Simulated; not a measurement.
Runs of the program on In. It takes space group I4/mmm (No. 139, tetragonal). Conventional cell: a = 3.251 Å, b = 3.251 Å, c = 4.947 Å, α = 90.00°, β = 90.00°, γ = 90.00°. In (site symmetry 4/mmm) has 12 In at 3.25 to 3.38 Å as nearest neighbours.

| task | level | spin | cell | k mesh | cutoff (eV) | smearing | points for each segment of the path | gap on the mesh (eV) | pressure (GPa) | relaxed volume (Å³/atom) |
| --- | --- | --- | --- | --- | --- | --- | --- | --- | --- | --- |
| single point | PBE | off | as given | 11 × 11 × 11 | 420 | gaussian 0.02 eV | - | none | 2.0 | - |
| single point | PBE | off | as given | 11 × 11 × 11 | 420 | gaussian 0.019 eV | - | none | 2.0 | - |
| band structure | r2SCAN | SOC, no magnetisation | as given | 8 × 8 × 8 | 500 | fermi-dirac 0.05 eV | 14 | none | 0.0 | - |
| single point | PBE | off | as given | 11 × 11 × 11 | 420 | gaussian 0.012 eV | - | none | 2.0 | - |
| band structure | BLYP | off | as given | 11 × 11 × 11 | 420 | fermi-dirac 0.05 eV | 14 | none | 6.2 | - |
| single point | PBE | off | as given | 11 × 11 × 11 | 420 | gaussian 0.018 eV | - | none | 2.0 | - |
| relaxation of cell and atoms | BLYP | off | relaxed | 11 × 11 × 11 | 420 | fermi-dirac 0.05 eV | - | none | 0.0 | (a) |
| relaxation of cell and atoms | PBE+D3(BJ) | off | relaxed | 11 × 11 × 11 | 420 | fermi-dirac 0.05 eV | - | none | 0.0 | (b) |
| relaxation of cell and atoms | PBEsol+D3(BJ) | off | relaxed | 11 × 11 × 11 | 420 | fermi-dirac 0.05 eV | - | none | 0.0 | 24.27 |
| relaxation of cell and atoms | PBE+D4 | off | relaxed | 11 × 11 × 11 | 420 | fermi-dirac 0.05 eV | - | none | 0.0 | 26.05 |
| single point | PBE | off | as given | 11 × 11 × 11 | 420 | gaussian 0.013 eV | - | none | 2.0 | - |
| single point | PBE | off | as given | 11 × 11 × 11 | 420 | gaussian 0.024 eV | - | none | 2.0 | - |

Alike in all rows: potentials or basis built-in PAW.

Q: Fill in the values left out.

A: (a) 31.17; (b) 26.04.

Caveats: the PAW data sets come from PBE, with cores solved anew for the run's functional, which leaves a small shift of forces and pressure (some runs); the plane-wave basis is chosen anew once the cell has moved, so the energies of steps on either side of that aren't comparable (some runs); pairwise dispersion overbinds metals, which lowers pressure and volume (some runs); spin-orbit coupling is left out, which moves the levels of the heavy elements (some runs); the volume moved by over 15 % (some runs); the volume moved by +19 % from the deposited cell, more than functionals usually miss (some runs).

A k mesh can miss the band edges, and rows without SOC leave out spin-orbit coupling on In.

A gap of «none» marks a metal or a gap under the smearing width.

Wall times: PBE single point (6 runs), 1.3 to 1.8 s each; BLYP band structure, 2.9 s; PBE+D3(BJ) cell relaxation, 9.8 s; PBE+D4 cell relaxation, 10 s; PBEsol+D3(BJ) cell relaxation, 14 s; BLYP cell relaxation, 15 s; r2SCAN band structure with spin-orbit coupling, 25 s. They ran on 2 threads of Arm Neoverse V1. Launch command: `dft run input.yaml --threads 2 --pin off --max-ram 5632MiB --backend cpu --events-out ev --progress --plain --runs-dir out`. This isn't a like-for-like benchmark. The hosts were shared, and the program was a development build.
